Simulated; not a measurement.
GaP: energy above lowest point against volume scale

All results are calculated. Free energy against uniform scaling of the volume at fixed shape and fractions; periodic cell, basis, potentials, k mesh and filling as listed.

The cell before it is scaled or strained (space group P6_3mc, No. 186):
```
GaP
1.0
      3.8417     0.0000     0.0000
     -1.9209     3.3270     0.0000
      0.0000     0.0000     6.3329
Ga P
2 2
Direct
  0.66667 0.33333 0.50005
  0.33333 0.66667 0.00005
  0.66667 0.33333 0.87395
  0.33333 0.66667 0.37395
```

Settings of every row: functional r2SCAN; dispersion none; potentials PAW; wave cutoff 530 eV; density cutoff 2120 eV; k mesh 6x6x3; k shift 0x0x0; occupations fixed; smearing width 0 eV; spin none.

Limits: the cell comes from a prototype or a list of computed structures and needn't be the stable phase.

```csv
row,volume scale,V (Å³/atom),energy above lowest point (meV/atom)
1,0.88,17.807,102
2,0.92,18.617,?
3,0.96,19.426,10.1
4,1,20.236,0
5,1.04,21.045,7.8
6,1.08,21.855,29.9
7,1.12,22.664,63.6
```

Question: what energy above lowest point should row 2 give?

Worked fit of energy above lowest point. Take u = (V_r/V)^(2/3) − 1 with V_r = 20.641 Å³ an atom, which is twice the finite (Eulerian) strain; such expansions in the strain, on which the Birch-Murnaghan equation of state is built, carry the rest volume and the bulk modulus. The shown rows have u = 0.10347, 0.04127, 0.0133, -0.01284, -0.03738, -0.06043. Least squares give energy above lowest point = 1.92 − 302.43 × u + 12028.5 × u² + 2346 × u³ meV/atom; a parabola predicts inner rows, each left out in turn, worse (root mean square 0.38 against 0.042 meV/atom). All shown rows lie on it to the printed digit. Its lowest point lies at u = 0.0125, or V = 20.26 Å³ an atom, and the curvature there gives the bulk modulus at fixed shape and fractions, B = (4/9)(1 + u)² E″(u)/V = 87.3 GPa. Letting shape and atoms relax would as a rule lower it, by much in layered, chain or molecular crystals. The withheld row has u = 0.07122, so the fit gives 1.92 − 302.43 × (0.07122) + 12028.5 × (0.07122)² + 2346 × (0.07122)³ = 42.2 meV/atom.

The calculation gave 42.3 meV/atom. The fit lies 0.1 meV/atom (0.098 % of the column's range) below it, one unit of the last digit.

Cost: 7 timed runs behind this (inputs of 4 atoms) needed 3.9 to 5.5 s of wall time each (median 4.3 s), on one thread of Arm Neoverse V2. The hosts were shared, so the times are rough. The program was a development build.
